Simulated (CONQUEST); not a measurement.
# TaRu (P4/mmm) in CONQUEST: reference runs

Reference runs on TaRu: the cell as given and a disturbed copy.

All numbers are computed with CONQUEST 1.3; they aren't measurements. Logs are shortened: lines on timing, memory, paths and dates and some standing lists are left out, and cuts for length are marked.

## (1) The crystal as given

Symmetry: P4/mmm, No. 123, tetragonal system. The conventional cell has a = 3.053 Å, b = 3.053 Å, c = 3.389 Å, α = 90.00°, β = 90.00°, γ = 90.00°. Ta (site symmetry 4/mmm) has 8 Ru at 2.74 Å and 4 Ta at 3.05 Å as nearest neighbours. Ru (site symmetry 4/mmm) is surrounded by 8 Ta at 2.74 Å and 4 Ru at 3.05 Å.

## (2) Single point, PBE

Conquest_input

```
IO.Title TaRu
IO.Coordinates coords.dat
IO.FractionalAtomicCoords T
IO.Iprint 2
IO.Iprint_init 1
General.NumberOfSpecies 2
General.PseudopotentialType hamann
AtomMove.TypeOfRun static
AtomMove.FullStress T
Grid.GridCutoff 120
DM.SolutionMethod diagon
Diag.MPMesh T
Diag.GammaCentred T
Diag.MPMeshX 9
Diag.MPMeshY 9
Diag.MPMeshZ 8
Diag.kT 0.00183747
minE.SCTolerance 1e-6
SC.MaxIters 100
IO.AtomChargeOutput T
IO.DumpChargeDensity T
IO.DumpTotPot T
%block ChemicalSpeciesLabel
1 180.950 Ta
2 101.070 Ru
%endblock
```

coords.dat

```
    5.7693338585     0.0000000000     0.0000000000
    0.0000000000     5.7693338585     0.0000000000
    0.0000000000     0.0000000000     6.4042818364
2
  0.5000000000   0.5000000000   0.5000000000 1 T T T
  0.0000000000   0.0000000000   0.0000000000 2 T T T
```

Potentials or basis: PseudoDojo NC PBE, DZP, grid cutoff 120 Ha.

Started as:

```sh
$ Conquest
```

What it wrote:

```text
Simulation cell dimensions:     5.7693 a0 x     5.7693 a0 x     6.4043 a0

      Atomic coordinates (a0)
         Atom         X         Y         Z  Species
            1    2.8847    2.8847    3.2021        1
            2    0.0000    0.0000    0.0000        2

         Monkhorst-Pack mesh:   9 x   9 x   8 gamma-centred
        This calculation includes non-local pseudopotentials,
         with a maximum core radius of      7.92748506

    Job title: TaRu
    Job to be run: static calculation

    Ground state search:
      Support functions represented with PAO basis
      1:1 PAO to SF mapping
      Non-spin-polarised electrons
      Solving for the K matrix using diagonalisation
      Using Fermi-Dirac smearing

    Integration grid size:     32 x   32 x   32

    Integration grid spacing:  0.180 a0 x 0.180 a0 x 0.200 a0

    Number of species:  2
    --------------------------------------------------------
    |   #  mass (au)  Charge (e)  SF Rad (a0)  NSF  Label  |
    --------------------------------------------------------
    |   1    180.950      13.000        8.005   19  Ta     |
    |   2    101.070      16.000        8.205   19  Ru     |
    --------------------------------------------------------
          SCF tolerance:                 0.00000100
          SCF iterations:               100

    The functional used will be GGA PBE96

           radial cut-off to be used is taken to be max PAO cut-off radius for this species:    7.792311

           greatest ang. mom. for making density from PAOs:  2

           radial cut-off to be used is taken to be max PAO cut-off radius for this species:    7.927485

           greatest ang. mom. for making density from PAOs:  2
    Minimum blocs/proc is      512. Maximum blocs/proc is      512
    set_atom_dens: In set_atomic_density, electrons :      29.000000000000
 matrix_size & matrix_size_padH =           38          38

    Screened ion int: energy:    -124.277869805017 Ha

    new_SC_potl: Starting.  Tolerance:  0.10000E-05

    PulayMixSC: Starting Pulay mixing, A_up =  0.500 A_dn =  0.500
    PulayMixSC: Spin non-polarised calculation.
          Harris-Foulkes Energy            :      -166.218346962050617 Ha
          GroundState Energy (E-(1/2)TS)   :      -166.218667602346102 Ha
          Free Energy (E-TS)               :      -166.218988242641586 Ha
          DFT Total Energy                 :      -166.110282914037469 Ha
          Total number of electrons        :        29.000000000000355
    PulayMixSC: Pulay iteration     1 residual:              0.56654E-02
          Harris-Foulkes Energy            :      -166.250404093935970 Ha
          GroundState Energy (E-(1/2)TS)   :      -166.250676297055776 Ha
          Free Energy (E-TS)               :      -166.250948500175582 Ha
          DFT Total Energy                 :      -165.838143936338383 Ha
          Total number of electrons        :        29.000019989106676
    PulayMixSC: Pulay iteration     2 residual:              0.75143E-02
          Harris-Foulkes Energy            :      -166.196752185938266 Ha
          GroundState Energy (E-(1/2)TS)   :      -166.197119463457767 Ha
          Free Energy (E-TS)               :      -166.197486740977297 Ha
          DFT Total Energy                 :      -166.109832506338364 Ha
          Total number of electrons        :        29.000024207348670
    PulayMixSC: Pulay iteration     3 residual:              0.38119E-02
          Harris-Foulkes Energy            :      -166.185319686359946 Ha
          GroundState Energy (E-(1/2)TS)   :      -166.185693645453824 Ha
          Free Energy (E-TS)               :      -166.186067604547702 Ha
          DFT Total Energy                 :      -166.183540454258690 Ha
          Total number of electrons        :        29.000035323597597
    PulayMixSC: Pulay iteration     4 residual:              0.61969E-03
          Harris-Foulkes Energy            :      -166.184997323704692 Ha
          GroundState Energy (E-(1/2)TS)   :      -166.185398705497477 Ha
          Free Energy (E-TS)               :      -166.185800087290261 Ha
          DFT Total Energy                 :      -166.184974191870566 Ha
          Total number of electrons        :        29.000038654407543
    PulayMixSC: Pulay iteration     5 residual:              0.11797E-03
          Harris-Foulkes Energy            :      -166.184993483344272 Ha
          GroundState Energy (E-(1/2)TS)   :      -166.185394936397927 Ha
          Free Energy (E-TS)               :      -166.185796389451582 Ha
          DFT Total Energy                 :      -166.184965000642933 Ha
          Total number of electrons        :        29.000040386313621
    PulayMixSC: Pulay iteration     6 residual:              0.66019E-04
          Harris-Foulkes Energy            :      -166.184993263784918 Ha
          GroundState Energy (E-(1/2)TS)   :      -166.185392677595502 Ha
          Free Energy (E-TS)               :      -166.185792091406086 Ha
          DFT Total Energy                 :      -166.184993241639120 Ha
          Total number of electrons        :        29.000039851715329
    PulayMixSC: Pulay iteration     7 residual:              0.39917E-05
          Harris-Foulkes Energy            :      -166.184993440369595 Ha
          GroundState Energy (E-(1/2)TS)   :      -166.185392789452465 Ha
          Free Energy (E-TS)               :      -166.185792138535362 Ha
          DFT Total Energy                 :      -166.184993429590463 Ha
          Total number of electrons        :        29.000040876922185
    PulayMixSC: Pulay iteration     8 residual:              0.15429E-05
          Harris-Foulkes Energy            :      -166.184992905424451 Ha
          GroundState Energy (E-(1/2)TS)   :      -166.185392307690847 Ha
          Free Energy (E-TS)               :      -166.185791709957272 Ha
          DFT Total Energy                 :      -166.184992901084541 Ha
          Total number of electrons        :        29.000041165859816
    PulayMixSC: Pulay iteration     9 residual:              0.84599E-06
    PulayMixSC: Reached SCF tolerance of  0.84599E-06 after      9 iterations
      | Number of electrons      =        29.000041
      |* band energy as 2Tr[K.H] =       -35.601743262321222 Ha
      |  screened ion-ion energy =      -124.277869805017019 Ha
      |  Ha correction           =         1.349947504395898 Ha
      |  XC correction           =        -7.655330587299876 Ha
      | GS Energy as E-(1/2)TS   =      -166.185392307690847 Ha
      | Free Energy as E-TS      =      -166.185791709957272 Ha
      |* Harris-Foulkes energy   =      -166.184992905424451 Ha
      |* DFT total energy        =      -166.184992901084541 Ha
      |  estimated accuracy      =        -0.000000004339910 Ha

    force: Forces on atoms (Ha/a0)
    force:  Atom   X              Y              Z
    force:     1   0.0000000000  -0.0000000000   0.0000000000
    force:     2  -0.0000000000  -0.0000000000   0.0000000000

    force: Maximum force :        0.00000000(Ha/a0) on atom         1 in z direction
    force: Force Residual:        0.00000000 Ha/a0
    force: Total stress:         -5.47592052     0.00000000     0.00000000 GPa
                             0.00000000    -5.47592052     0.00000000
                             0.00000000     0.00000000    -5.89145079
    force: Average pressure:      5.61443061 GPa

    force: Finished force
    get_E_and_F: Change in energy during last step of electronic optimisation:  0.53495E-06

    BIBLIOGRAPHY: Please consider citing the following references in the conquest.bib file

    CONQUEST:         Bowler2002pt, Miyazaki2004, Nakata2020
    Basis:            Bowler2019
    DM:               Bowler:2006xr
    Pseudopotentials: Hamann2013, Bowler2019
    XC functional:    Perdew1996
```

Wall time 1.8 min (1 thread of Intel Xeon Platinum 8488C (Sapphire Rapids), shared host); peak memory 0.56 GiB.

Results:

| Item | Value |
| --- | --- |
| Free energy | -4522.1458 eV |
| Pressure | 5.6 GPa |
| Band gap on the k mesh | none (metal or under the smearing width) |
| Mulliken charges | Ta +0.56; Ru -0.56 e |

Stress tensor (GPa, compression positive):
```
5.48 0.00 0.00
0.00 5.48 0.00
0.00 0.00 5.89
```

Levels at points of the mesh, in eV from the Fermi level:
```csv
k point,band 12,band 13,band 14,band 15,band 16,band 17
"(0.00, 0.00, 0.00)",-2.42,-2.42,-1.57,0.37,1.72,4.25
"(0.00, 0.00, 0.50)",-2.57,-1.87,-1.87,-0.89,0.05,0.79
```

Caveat: Mulliken charges move with the basis; the basis of atomic orbitals isn't converged, which shifts pressures, moduli and gaps.

## (3) Single point, PBE (atoms moved at random, drawn with an rms of 0.05 Å)

Edit Conquest_input of step 2 so:

```diff
@@ -20,4 +20,2 @@
 IO.AtomChargeOutput T
-IO.DumpChargeDensity T
-IO.DumpTotPot T
 %block ChemicalSpeciesLabel
```

coords.dat

```
    5.7693338585     0.0000000000     0.0000000000
    0.0000000000     5.7693338585     0.0000000000
    0.0000000000     0.0000000000     6.4042818364
2
  0.5088510000   0.5018360000   0.5153190000 1 T T T
  0.9933510000   0.0010170000   0.0035920000 2 T T T
```

Potentials or basis: PseudoDojo NC PBE, DZP, grid cutoff 120 Ha.

Started as:

```sh
$ Conquest
```

Run time: 1.8 min. Hardware: 1 thread of Intel Xeon Platinum 8488C (Sapphire Rapids), shared host; peak memory 0.55 GiB.

It converged, with:

```yaml
Free_energy: -4522.1326 eV
Pressure: 5.7 GPa
Largest_force: 0.422 eV/Å
Band_gap_on_the_k_mesh: none (metal or under the smearing width)
Mulliken_charges: Ta +0.56; Ru -0.56 e
```

Forces in eV/Å, atoms in the order of the input:
```
Ta  -0.313 -0.016 -0.276
Ru   0.308  0.014  0.288
```

Stress tensor (GPa, compression positive):
```
5.63 0.05 0.07
0.05 5.83 0.00
0.07 0.00 5.67
```

Levels at points of the mesh, in eV from the Fermi level:
```csv
k point,band 12,band 13,band 14,band 15,band 16,band 17
"(0.00, 0.00, 0.00)",-2.43,-2.41,-1.57,0.37,1.70,4.25
"(0.00, 0.00, 0.50)",-2.61,-1.88,-1.79,-0.92,0.04,0.81
```

Caveat: Mulliken charges move with the basis; the basis of atomic orbitals isn't converged, which shifts pressures, moduli and gaps.
